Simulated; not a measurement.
# LaS: the effect of functional

Crystal: LaS.

```
La S
1.0
     0.00000    2.92700    2.92700
     2.92700    0.00000    2.92700
     2.92700    2.92700    0.00000
La S
1 1
Direct
  0.00000 0.00000 0.00000
  0.50000 0.50000 0.50000
```

Alike in all runs:

```yaml
Program: an electronic-structure code
Task: projected density of states
Potentials_or_basis: built-in PAW
k_mesh: 5 × 5 × 5
Occupations: fermi-dirac, width 0.05 eV
Spin: no spin polarisation
```

| functional | cutoff | pressure (GPa) |
| --- | --- | --- |
| LDA | 420 eV (not typed: the program's choice for these potentials) | -3.8 |
| PBEsol | 420 eV (not typed: the program's choice for these potentials) | -2.1 |
| r2SCAN | 500 eV (not typed: the program's choice for these potentials) | 1.6 |
| HSE06 | 420 eV (not typed: the program's choice for these potentials) | 0.2 |
| PBE0 | 420 eV (not typed: the program's choice for these potentials) | 0.2 |
| r2SCAN0 | 500 eV (not typed: the program's choice for these potentials) | ? |

Question: What does the run with functional r2SCAN0 give?

Answer: Pressure 0.8 GPa.

Caveats: all runs use coarse meshes; the PAW data sets come from PBE, with cores solved anew for the run's functional, which leaves a small shift of forces and pressure; the density of states is complete only up to the lowest level of the last band computed; the magnetic or orbital state may not be the lowest (some runs); the thresholds are loose for stress (some runs).

Time and hardware: 6 timed runs behind this (inputs of 2 atoms) took 1.1 to 28 s of wall time each (median 12 s), on 2 threads of Intel Xeon Platinum 8375C (Ice Lake). Launch command: `dft run input.yaml --threads 2 --pin off --max-ram 5632MiB --backend cpu --events-out ev --progress --plain --runs-dir out`. The hosts were shared, and the program was a development build.
